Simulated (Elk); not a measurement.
# Density of states of FeS

```cif
data_structure
_symmetry_space_group_name_H-M 'P 1'
_symmetry_Int_Tables_number 1
_cell_length_a 3.4300
_cell_length_b 3.4300
_cell_length_c 5.7900
_cell_angle_alpha 90.000
_cell_angle_beta 90.000
_cell_angle_gamma 120.000
_cell_volume 58.99
loop_
_atom_site_label
_atom_site_type_symbol
_atom_site_fract_x
_atom_site_fract_y
_atom_site_fract_z
_atom_site_occupancy
Fe1 Fe 0.00000 0.00000 0.00000 1
Fe2 Fe 0.00000 0.00000 0.50000 1
S1 S 0.33333 0.66667 0.25000 1
S2 S 0.66667 0.33333 0.75000 1
```

The runs use the primitive cell with vectors (3.430, 0.000, 0.000), (-1.715, 2.970, 0.000), (0.000, 0.000, 5.790) Å, to which the k mesh refers.

The cell comes from COD entry 1011180, which wasn't checked; take it as a given geometry. It is an old determination, and later ones may differ.

Runs of this kind can end on a higher state of the open shell or of the magnetic order, so this needn't be the ground state of the method.

Level of theory: Elk 11.2.3 with local patches, DFT, PBE, all-electron APW+lo, Dirac cores, scalar-relativistic bands.

Numerical set-up: a Γ-centred 11×11×6 k mesh, Fermi–Dirac smearing of 0.0816 eV, R·Kmax = 8 on the mean sphere radius, lmax = 10, spin-polarised from start moments Fe1 up, Fe2 up, ending with a cell moment of 5.58 μB; Elk's stock basis has no local orbital for empty d or f shells, so empty levels can lie too high; no run of a second program bears this one out, and levels, gaps and moments can depend on Elk's basis and start.

Task: Which of the resolved shells contributes most within 0.3 eV of the Fermi level?

Result: Fe d, with 75 % of all states there; S p follows with 11 %.

Task: Where is the centre of the filled Fe d states between -15 eV and the top of the filled states?

Result: -2.37 eV from the Fermi level.

Task: Tabulate the density of states.

Result: States per eV and cell, averaged over 0.4 eV, from -5.9 to 3.9 eV, with energies (bin centres) from the Fermi level; empty bins are left out. The partial columns, the largest 4 alone, are parts inside the muffin-tin spheres by angular momentum, or the part between the spheres (interstitial), summed over atoms of an element and both spins.
```csv
E (eV),spin-up,spin-down,Fe d,interstitial,S p,Fe p
-5.8,0.83,1.00,0.22,0.77,0.65,0.06
-5.4,1.35,0.72,0.39,0.79,0.72,0.07
-5.0,3.33,0.98,1.20,1.43,1.45,0.14
-4.7,3.25,1.41,1.35,1.49,1.57,0.16
-4.3,1.59,2.36,1.09,1.26,1.41,0.12
-3.9,0.77,2.93,1.02,1.14,1.41,0.09
-3.5,0.74,1.67,0.84,0.67,0.81,0.05
-3.1,1.77,0.78,1.56,0.50,0.43,0.03
-2.7,3.30,0.37,2.92,0.46,0.21,0.02
-2.3,5.05,0.16,4.51,0.45,0.16,0.02
-2.0,4.51,0.07,3.79,0.38,0.29,0.03
-1.6,2.30,0.37,1.97,0.31,0.29,0.03
-1.2,1.56,1.08,1.80,0.42,0.30,0.03
-0.8,1.50,2.06,2.52,0.55,0.32,0.04
-0.4,1.27,2.91,3.08,0.58,0.37,0.03
0.0,1.83,3.55,3.98,0.64,0.60,0.04
0.4,1.55,4.32,4.48,0.60,0.63,0.03
0.7,0.77,3.12,2.99,0.37,0.40,0.02
1.1,0.08,2.46,2.02,0.21,0.18,0.02
1.5,0.00,1.94,1.45,0.18,0.19,0.02
1.9,0.00,2.22,1.54,0.23,0.33,0.03
2.3,0.00,1.61,1.07,0.18,0.29,0.01
2.7,0.05,0.29,0.19,0.05,0.06,0.00
3.1,0.22,0.01,0.01,0.11,0.01,0.01
3.4,0.46,0.08,0.03,0.25,0.04,0.02
3.8,0.55,0.27,0.05,0.38,0.06,0.04
```

Time and hardware: the Elk run behind this (4 atoms in its input) took 10 min on one thread of Arm Neoverse V2. Launch command: `OMP_NUM_THREADS=1 elk`. The host was shared, so the time is rough.
